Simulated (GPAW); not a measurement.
# Te2Pd (Merenskyite) (P-3m1) in GPAW: single point with B3LYP

Aim: the single point of Te2Pd (Merenskyite) with B3LYP.

Everything below comes from runs of GPAW 26.7.0. Logs are shortened: lines on timing, memory, paths and dates and some standing lists are left out, and cuts for length are marked. The log counts tension as positive stress, the text compression.

## 1. The crystal as given

The structure is trigonal, space group P-3m1 (No. 164). Conventional cell: a = 4.037 Å, b = 4.037 Å, c = 5.126 Å, α = 90.00°, β = 90.00°, γ = 120.00°. Te (site symmetry 3m) is surrounded by 3 Pd at 2.66 Å. Pd (site symmetry -3m) is surrounded by 6 Te at 2.66 Å.

## 2. Single point, B3LYP

Contents of run.py:

```python
from ase.dft.bandgap import bandgap
from ase.io import read, write
from gpaw import GPAW, PW

atoms = read('POSCAR')

calc = GPAW(mode=PW(450),
            xc='B3LYP',
            kpts={'size': (3, 3, 2), 'gamma': True},
            occupations={'name': 'fermi-dirac', 'width': 0.05},
            nbands=21,
            convergence={'density': 1e-05, 'energy': 1e-05},
            maxiter=60,
            txt='gpaw.txt')
atoms.calc = calc
energy = atoms.get_potential_energy()
calc.write('gs.gpw')
write('result.traj', atoms)
print(f'Energy: {energy:.6f} eV')
print('Fermi level:', round(calc.get_fermi_level(), 4), 'eV')
print(f'Gap: {bandgap(calc)[0]:.4f} eV, direct: {bandgap(calc, direct=True)[0]:.4f} eV')
```

Contents of POSCAR:

```
Te2Pd
1.0
    4.0365000000      0.0000000000      0.0000000000
   -2.0182500000      3.4957115424      0.0000000000
    0.0000000000      0.0000000000      5.1262000000
Te Pd
2 1
Direct
    0.6666666667      0.3333333333      0.7500000000
    0.3333333333      0.6666666667      0.2500000000
    0.0000000000      0.0000000000      0.0000000000
```

Potentials or basis: GPAW PAW data sets (gpaw-data 1.2.1), pw.

On the command line:

```sh
$ OMP_NUM_THREADS=1 python run.py
```

gpaw.txt:

```text
__  _  _
 | _ |_)|_||  |
 |__||  | ||/\| - 26.7.0

Input parameters:
  mode=PW(ecut=450.00000000000006),
  convergence={'density': 1e-05, 'energy': 1e-05},
  kpts=MonkhorstPack(size=(3, 3, 2), gamma=True),
  maxiter=60,
  nbands=21,
  occupations=Occupations(name='fermi-dirac', width=0.05),
  xc=XC(name='B3LYP')

Diagonalizing LCAO Hamiltonian
Converting LCAO to pw mode

             Te

         Te

       Pd

Atoms  # Å, Bohr magnetons
|   | symbol |         x |        y |        z |    initial magnetic moments |
|---|--------|-----------|----------|----------|-----------------------------|
| 0 |     Te |  2.018250 | 1.165237 | 3.844650 | ( 0.0000,  0.0000,  0.0000) |
| 1 |     Te | -0.000000 | 2.330474 | 1.281550 | ( 0.0000,  0.0000,  0.0000) |
| 2 |     Pd |  0.000000 | 0.000000 | 0.000000 | ( 0.0000,  0.0000,  0.0000) |

Unit cell  # Å
| periodic |         x |        y |        z |  lengths |     angles |
|----------|-----------|----------|----------|----------|------------|
|      yes |  4.036500 | 0.000000 | 0.000000 | 4.036500 |  90.000000 |
|      yes | -2.018250 | 3.495712 | 0.000000 | 4.036500 |  90.000000 |
|      yes |  0.000000 | 0.000000 | 5.126200 | 5.126200 | 120.000000 |

Number of symmetries: 12
Symmetry operations  # r_c * U_cc + t_c -> r_c
|    | kind |            matrix            |
|----|------|------------------------------|
|  0 |  σ   |  1, 1, 0,  0,-1, 0,  0, 0, 1 |
|  1 |  S6  |  1, 1, 0, -1, 0, 0,  0, 0,-1 |
|  2 |  E   |  1, 0, 0,  0, 1, 0,  0, 0, 1 |
|  3 |  C2  |  1, 0, 0, -1,-1, 0,  0, 0,-1 |
|  4 |  C2  |  0, 1, 0,  1, 0, 0,  0, 0,-1 |
|  5 |  C3  |  0, 1, 0, -1,-1, 0,  0, 0, 1 |
|  6 |  S6  |  0,-1, 0,  1, 1, 0,  0, 0,-1 |
|  7 |  σ   |  0,-1, 0, -1, 0, 0,  0, 0, 1 |
|  8 |  σ   | -1, 0, 0,  1, 1, 0,  0, 0, 1 |
|  9 |  i   | -1, 0, 0,  0,-1, 0,  0, 0,-1 |
| 10 |  C3  | -1,-1, 0,  1, 0, 0,  0, 0, 1 |
| 11 |  C2  | -1,-1, 0,  0, 1, 0,  0, 0,-1 |

BZ-sampling:
  Number of BZ points: 18
  Number of IBZ points: 6

  Monkhorst-Pack size: [3, 3, 2]
  Monkhorst-Pack shift: [0.0, 0.0, 0.25]

K-points  # in reciprocal-cell coordinates
|   |                                coordinates |     weight |
|---|--------------------------------------------|------------|
| 0 | (  0.00000000,   0.00000000,   0.00000000) | 0.05555556 |
| 1 | (  0.00000000,   0.00000000,   0.50000000) | 0.05555556 |
| 2 | (  0.33333333,   0.00000000,   0.00000000) | 0.33333333 |
| 3 | (  0.33333333,   0.00000000,   0.50000000) | 0.33333333 |
| 4 | (  0.33333333,   0.33333333,   0.00000000) | 0.11111111 |
| 5 | (  0.33333333,   0.33333333,   0.50000000) | 0.11111111 |

Plane wave coefficients: 1608
Cutoff: 450.00000000000006 eV

Spin-components: 1 (collinear spins)
Bands:           21
Projectors:      16
Spin-degeneracy: 2
Datatype:        complex128

Parallelization:
  kpt:    1
  domain: 1
  band:   1

Density:
  Valence electrons: 28.0
  Components: 1
  Grid points: [20 20 27]
  Charge: 0.0  # |e|

Potential:
  Grid points: [20 20 27]

species:
  Te:
    name:    Tellurium
    Z:       52.0
    valence: 6
    core:    46
    charge:  0.0  # [|e|]
    compensation charges:
      type: gauss
      rc: 0.36  # [Å]
      lmax: 2
    cutoffs:
      filter: 2.09  # [Å]
      core: 3.17  # [Å]
    projectors
    | kind |    occ | energy [eV] | rcut [Å] |
    |------|--------|-------------|----------|
    |   5s |  2.000 |     -15.089 |    1.180 |
    |   5p |  4.000 |      -5.955 |    1.196 |
    |    s |        |      12.123 |    1.180 |
    |    p |        |      21.256 |    1.196 |
    |    d |        |       0.000 |    1.238 |

    Using partial waves for Te as LCAO basis

  Pd:
    name:    Palladium
    Z:       46.0
    valence: 16
    core:    30
    charge:  0.0  # [|e|]
    compensation charges:
      type: gauss
      rc: 0.38  # [Å]
      lmax: 2
    cutoffs:
      filter: 2.38  # [Å]
      core: 2.28  # [Å]
    projectors
    | kind |    occ | energy [eV] | rcut [Å] |
    |------|--------|-------------|----------|
    |   5s |  0.000 |      -3.315 |    1.228 |
    |   4p |  6.000 |     -51.209 |    1.360 |
    |   5p |  0.000 |      -0.314 |    1.360 |
    |   4d | 10.000 |      -4.047 |    1.228 |
    |    s |        |      23.896 |    1.228 |
    |    d |        |      23.165 |    1.228 |

    Using partial waves for Pd as LCAO basis

Reference energy: -506808.857586  # eV

eigensolver:
  PPCG
  Converge bands: occupied
  niter=2

density mixing:
  MSR1-Mixer
  Pratt-step length: 0.05
  Maximum mixing coefficient: 0.75
  Old densities: 10
  SVD Regularization: 0.005
  Good broyden scale: 1.0
  Trust region scale: 1.0
  Backstep threshold: 4.0
  History deletion threshold: 6.0
  Fourier metric: weight=20.0, sigma=0.015

occupation numbers:
  Fermi-Dirac:
    width: 0.0500  # eV

poisson solver:
  ecut: 3600.0000000000005  # eV

xc functional:
  name: HYB_GGA_XC_B3LYP with 2 nearest neighbor stencil

convergence criteria:
- Maximum integral of absolute [dens]ity change: 1e-05 electrons / valence electron
- Maximum [total energy] change in last 3 cyles: 1e-05 eV / valence electron
- Maximum integral of absolute [eigenst]ate change: 4e-08 eV^2 / valence electron
maximum number of iterations: 60

IBZ(<points: 6, symmetries: 12>)
Occupied bands: 16
SCF iterations
|iter     | |      energy | eigst |  dens |
|---------|-|-------------|-------|-------|
|iter:   1| |-2669.975139 | +0.23 |       |
|iter:   2| |  -55.541341 | -0.34 | -1.09 |
|iter:   3| |-595477561.729738 |+13.37 | -0.94 |
|iter:   4| |   70.105969 | +2.40 | +0.25 |
|iter:   5| |  -47.094251 | +1.12 | -0.59 |
|iter:   6| |  -54.833392 | -0.30 | -1.13 |
|iter:   7| |  -58.037984 | -1.02 | -0.98 |
|iter:   8| |  -57.456624 | -1.61 | -0.81 |
|iter:   9| |  -53.134731 | -0.71 | -0.81 |
|iter:  10| |  -53.111975 | -1.38 | -1.09 |
|iter:  11| |  -53.204362 | -2.43 | -1.31 |
|iter:  12| |  -53.141124 | -1.09 | -1.45 |
|iter:  13| |  -53.089255 | -2.22 | -1.61 |
|iter:  14| |  -53.097748 | -1.55 | -1.83 |
|iter:  15| |  -53.101489 | -3.47 | -1.84 |
|iter:  16| |  -53.061864 | -2.37 | -1.91 |
|iter:  17| |  -53.074011 | -3.26 | -2.72 |
|iter:  18| |  -53.074300 | -4.04 | -2.82 |
|iter:  19| |  -53.074482 | -4.94 | -3.55 |
|iter:  20| |  -53.074596 | -6.33 | -3.86 |
|iter:  21| |  -53.074700c| -6.98 | -4.20 |
|iter:  22| |  -53.074798c| -7.30 | -4.54 |
|iter:  23| |  -53.074889c| -7.61c| -5.08c|

Converged in 23 steps
Energy contributions relative to reference atoms: (reference = -506808.857586)

Energy contributions:
  Kinetic:          13.333724
  Coulomb:         -14.341404
  Zero:             -0.857406
  External:          0.000000
  Xc:             2606.818998
  Entropy:          -0.009931
  Spinorbit:         0.000000
  Hybrid_Xc_Cc:     -2557.833134
  Hybrid_Xc_Vc:       -35.209936
  Hybrid_Xc_Vv:       -64.980766
  ----------------------------
  Free energy:     -53.079855
  Extrapolated:    -53.074889

dipole moment: (-6.022016, -10.430437, -15.295457)  # |e|*Ang

Fermi level: 7.917
Eigenvalues  # (at kpt = [0.000, 0.000, 0.000])
| band index |      eig [eV] | occ [0-2] |
|------------|---------------|-----------|
|          0 |       -46.265 |     2.000 |
|        ... |               |           |
|          5 |         0.982 |     2.000 |
|          6 |         1.678 |     2.000 |
|          7 |         1.698 |     2.000 |
|          8 |         3.278 |     2.000 |
|          9 |         3.305 |     2.000 |
|         10 |         4.785 |     2.000 |
[... 8 lines left out ...]
|         19 |        15.621 |     0.000 |
|         20 |        19.099 |     0.000 |

No gap
No difference between direct/indirect transitions
# Writing to gs.gpw (mode='')
```

Run time: 23 min. Hardware: 1 thread of Arm Neoverse V2, shared host; peak memory 0.25 GiB.

What came out:

```yaml
Free_energy: -53.0799 eV
Band_gap_on_the_k_mesh: none (metal or under the smearing width)
```

Levels at points of the mesh, in eV from the Fermi level:
```csv
k point,band 12,band 13,band 14,band 15,band 16,band 17
"(0.00, 0.00, 0.00)",-0.21,-0.21,1.53,1.54,2.63,4.22
"(0.00, 0.00, 0.50)",-1.01,-0.89,-0.89,2.65,2.66,5.86
```

Caveat: the k mesh is coarse (spacing up to 0.61 Å⁻¹), so the values aren't converged, least of all with exact exchange; exact exchange converges slowly with the k mesh, and this mesh is small. The run has no spin-orbit coupling, so splittings on Te are missing.
